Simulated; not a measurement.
LaI₂, DFT, PBEsol, all-electron LAPW, scalar-relativistic, run on 1 thread of AMD EPYC 7R43 64-Core Processor (Zen 3) on a shared host.

The cell is COD entry 1529708, as deposited and not checked against the literature; nothing was relaxed. The listed cell was then made from it by scaling, straining or moving an atom.

Command: `dft run input.yaml --threads 1 --pin off --max-ram 4096MiB --backend cpu --events-out ev --progress --plain --runs-dir out`

```yaml
crystal:
  lattice:
    - [-1.91627, 1.98612, 6.985]
    - [1.98612, -1.91627, 6.985]
    - [1.93588, 1.93588, -6.96539]
  atoms:
    - { symbol: La, position: [0.0, 0.0, 0.0] }
    - { symbol: I, position: [0.365, 0.365, 0.0] }
    - { symbol: I, position: [0.635, 0.635, 0.0] }
kpoints:
  mp_grid: { grid: [9, 9, 9] }
  band_path:
    path:
      - [0.0, 0.0, 0.0]
      - [0.5, 0.5, -0.5]
      - [0.9560648302, 0.0439351698, -0.5]
      - [0.0439351698, -0.0439351698, -0.5]
      - [0.0, 0.0, -0.5]
      - [0.0, 0.0, 0.0]
      - [0.5, -0.5, 0.0]
      - [0.5, 0.0, -0.5]
      - [0.0, 0.0, 0.0]
    npoints: 5
scf:
  occupations: { method: fermi_dirac, width: 0.02 }
hamiltonian:
  xc: pbesol
  pseudopotentials: { kind: all_electron, lapw: { basis_error: 0.001 } }
output:
  forces: true
  stress: true
  eigenvalues: true
```

(1) How large is the problem that the program sets up?

(2) About how long does it take, and how much memory does it use?

## Answers

(1) 205 irreducible k-points, 429 plane waves at Γ, 48 bands.

(2) 2.3 min of wall time for 9 SCF iterations, with a peak of 1.1 GiB. Times on shared machines scatter by tens of per cent.
